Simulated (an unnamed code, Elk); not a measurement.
**Tl by two all-electron programs**

```
Tl
1.0
     0.00000    2.16500    2.16500
     2.16500    0.00000    2.16500
     2.16500    2.16500    0.00000
Tl
1
Cartesian
  0.0000 0.0000 0.0000
```

Conventional cell: a = 4.330 Å, b = 4.330 Å, c = 4.330 Å, α = 90.00°, β = 90.00°, γ = 90.00°. Tl (atom 1) is surrounded by 12 Tl at 3.06 Å.

The cell comes from COD entry 2300517, which wasn't checked; take it as a given geometry.

No spin–orbit coupling, which matters for the heavy atoms here.

Levels of theory: DFT, PBE, all-electron LAPW, scalar-relativistic (unnamed code); DFT, PBE, all-electron APW+lo, Dirac cores, scalar-relativistic bands (Elk 11.2.3 with local patches).

For LAPW: a Γ-centred 16×16×16 k mesh, Fermi–Dirac smearing of 0.05 eV, basis error target 1 meV/atom, no spin polarisation. Elk uses a Γ-centred 11×11×11 k mesh, Fermi–Dirac smearing of 0.0544 eV, R·Kmax = 8 on the mean sphere radius, lmax = 10.

Levels are in eV from the Fermi level of each run, named by the unnamed code's filling and matched by band index.

Problem. Give the gap or its absence and band levels at some symmetry points as each program finds them.

Solution. Gap: none: with an odd electron count and no spin polarisation the bands can't all be full, a metal in this set-up (spin order or a larger cell could open a gap).
| quantity | unnamed code | Elk | difference |
| --- | --- | --- | --- |
| third level below zero at U (0.625, 0.250, 0.625) | -11.477 | -11.523 | -0.046 |
| highest filled level at U (0.625, 0.250, 0.625) | -1.416 | -1.476 | -0.060 |
| lowest empty level at U (0.625, 0.250, 0.625) | 0.379 | 0.320 | -0.059 |
| third level below zero at K (0.375, 0.375, 0.750) | -11.477 | -11.523 | -0.046 |
| highest filled level at K (0.375, 0.375, 0.750) | -1.416 | -1.476 | -0.060 |
| lowest empty level at K (0.375, 0.375, 0.750) | 0.379 | 0.320 | -0.059 |
| third level below zero at Γ (0.000, 0.000, 0.000) | -12.622 | -12.672 | -0.050 |
| highest filled level at Γ (0.000, 0.000, 0.000) | -11.983 | -12.024 | -0.041 |

Problem. How closely do the listed levels (all under 8 eV) agree, and where least?

Solution. On average within 53 meV; the largest difference is 60 meV, for the highest filled level at U (0.625, 0.250, 0.625). Mesh, smearing or basis can differ between the runs, so the differences give a measure of numerical error and don't rank the programs.

Wall time: unnamed code, 25 s on one thread of Intel Xeon Platinum 8259CL (Skylake/Cascade Lake). Time covers all that its run computed. Some hosts were shared, and the unnamed code was a development build.
